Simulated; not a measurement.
Runs of the program on W. Symmetry: Fm-3m, No. 225, cubic system. Conventional cell: a = 4.060 Å, b = 4.060 Å, c = 4.060 Å, α = 90.00°, β = 90.00°, γ = 90.00°. W (site symmetry m-3m) has 12 W at 2.87 Å as nearest neighbours. This isn't the form of W at room conditions, which is bcc.

| task | level | potentials or basis | spin | U | cell | k mesh | cutoff (eV) | smearing | start of the occupations | double counting | hubbard projectors | optics k mesh | broadening | basis error allowed | mesh quality | gap on the mesh (eV) | pressure (GPa) |
| --- | --- | --- | --- | --- | --- | --- | --- | --- | --- | --- | --- | --- | --- | --- | --- | --- | --- |
| single point | r2SCAN+D3(BJ)+U | all-electron LAPW, scalar-relativistic | off | W d U = 4.5 eV | volume scaled by 1.25 | 11 × 11 × 11 | 208 | gaussian 0.1 eV | auto | fll | ortho-atomic | - | - | 0.001 eV/atom | not flagged | none | (b) |
| projected density of states | RPBE | all-electron LAPW, point nuclei | non-collinear, ferromagnetic start | - | as given | 8 × 8 × 8 | 233 | gaussian 0.05 eV | - | - | - | - | - | 0.002 eV/atom | coarse | - | -0.7 |
| single point | PBE | all-electron LAPW, scalar-relativistic | off | - | as given | 4 × 4 × 4 | 222 | fermi-dirac 0.02 eV | - | - | - | - | - | 0.003 eV/atom | coarse | none | -5.1 |
| atomic charges | PBEsol+U | all-electron LAPW, relativistic spinors | SOC, no magnetisation | W d U = 5 eV | volume scaled by 0.92 | 8 × 8 × 8 | 274 | cold 0.05 eV | auto | fll | ortho-atomic | - | - | 0.001 eV/atom | coarse | none | (a) |
| single point | PBE | all-electron LAPW, scalar-relativistic | off | - | as given | 6 × 6 × 6 | 233 | fermi-dirac 0.03 eV | - | - | - | - | - | 0.002 eV/atom | coarse | none | -4.2 |
| optical spectrum | RPBE+D3(BJ)+U | all-electron LAPW, point nuclei | off | W d U = 5 eV | as given | 11 × 11 × 11 | 233 | fermi-dirac 0.1 eV | auto | fll | ortho-atomic | 16 × 16 × 16 | 0.2 eV | 0.002 eV/atom | not flagged | none | - |

Task: Estimate the missing entries.

Result: (a) 23.4; (b) -45.3.

Caveats: some runs use coarse meshes; U is the effective U less J, on atomic orbitals that reach past the spheres (some runs); U without spin polarisation on a metal has little footing (some runs); the U is typed as a test and isn't derived for this compound (some runs); pairwise dispersion overbinds metals, which lowers pressure and volume (some runs); the k mesh is thin for a metal, which can move the energy by tens of meV per atom (some runs); the dispersion damping was fitted for another functional or another form of the correction (some runs); spin-orbit coupling is left out, which moves the levels of the heavy elements (some runs).

A k mesh can miss the band edges, and rows without SOC leave out spin-orbit coupling on W.

A gap of «none» marks a metal or a gap under the smearing width.

The runs don't all hold the same shells in valence.

Run times: 6 timed runs behind this took 1.1 to 63 s of wall time each (median 19 s), on one thread of AMD EPYC 7R13 (Zen 3) or Intel Xeon 6975P-C (Granite Rapids). For example: PBE single point (2 runs), 1.1 to 1.2 s each; r2SCAN+D3(BJ)+U single point, 8.4 s. Launch command: `dft run input.yaml --threads 1 --pin off --max-ram 2560MiB --backend cpu --events-out ev --progress --plain --runs-dir out`. This isn't a like-for-like benchmark. The hosts were shared, and the program was a development build.
